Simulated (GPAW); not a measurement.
A run of GPAW 26.7.0 is set up as follows.

run.py

```python
from ase import Atoms
from ase.dft.bandgap import bandgap
from ase.io import write
from ase.units import GPa
from gpaw import GPAW, PW

atoms = Atoms(['K', 'K', 'S'],
              cell=[[0.0, 3.7069394613, 3.7069394613],
                    [3.7069394613, 0.0, 3.7069394613],
                    [3.7069394613, 3.7069394613, 0.0]],
              scaled_positions=[[0.25, 0.25, 0.25],
                                [0.75, 0.75, 0.75],
                                [0.0, 0.0, 0.0]],
              pbc=True)

calc = GPAW(mode=PW(600),
            xc='PBE',
            kpts={'size': (6, 6, 6), 'gamma': True},
            occupations={'name': 'fermi-dirac', 'width': 0.05},
            nbands=22,
            convergence={'density': 1e-05, 'energy': 1e-05},
            maxiter=150,
            txt='gpaw.txt')
atoms.calc = calc
energy = atoms.get_potential_energy()
forces = atoms.get_forces()
stress = atoms.get_stress()
calc.write('gs.gpw')
write('result.traj', atoms)
print(f'Energy: {energy:.6f} eV')
print('Forces (eV/A):')
print(forces.round(4))
print('Stress (GPa):', (stress / GPa).round(3))
print('Fermi level:', round(calc.get_fermi_level(), 4), 'eV')
print(f'Gap: {bandgap(calc)[0]:.4f} eV, direct: {bandgap(calc, direct=True)[0]:.4f} eV')

path = atoms.cell.bandpath('GXWKGLUWLK,UX', npoints=100, eps=1e-4)
bs_calc = calc.fixed_density(kpts=path, symmetry='off', nbands=40,
                             convergence={'bands': 'CBM+6.0', 'eigenstates': 1e-6}, txt='bands.txt')
bs = bs_calc.band_structure()
bs.write('bs.json')
print(f'Gap on the path: {bandgap(bs_calc)[0]:.4f} eV')
```

Potentials or basis: GPAW PAW data sets (gpaw-data 1.2.1), pw.

Launch:

```sh
$ OMP_NUM_THREADS=1 python run.py
```

**Question.** What does it give for the band gap along the path?

**Answer.** 2.37 eV, indirect (least direct gap 2.56 eV).

**Question.** What does it give for the pressure?

**Answer.** 0.3 GPa.

**Question.** What does it give for the band gap on the k mesh?

**Answer.** 2.37 eV, indirect (least direct gap 2.56 eV).

Levels at the corners of the path, in eV from the valence-band top:
```
point  band 10  band 11  band 12  band 13  band 14  band 15
    Γ    -0.19    -0.19    -0.19     2.37     5.46     5.46
    X    -0.74     0.00     0.00     3.51     5.29     6.57
    W    -0.38    -0.38    -0.02     3.72     5.75     5.75
    K    -0.54    -0.21    -0.01     3.73     5.44     6.28
    Γ    -0.19    -0.19    -0.19     2.37     5.46     5.46
    L    -0.61    -0.06    -0.06     4.71     5.00     5.80
    U    -0.54    -0.21    -0.01     3.73     5.44     6.28
    W    -0.38    -0.38    -0.02     3.72     5.75     5.75
    L    -0.61    -0.06    -0.06     4.71     5.00     5.80
    K    -0.54    -0.21    -0.01     3.73     5.44     6.28
    U    -0.54    -0.21    -0.01     3.73     5.44     6.28
    X    -0.74     0.00     0.00     3.51     5.29     6.57
```

As with any semilocal functional, this PBE gap is likely too small.

Time and hardware: the PBE band structure behind this (3 atoms in its input) took 1.8 min (wall time) on one thread of Intel Xeon 6975P-C (Granite Rapids). The host was shared with other jobs, which can slow a run.
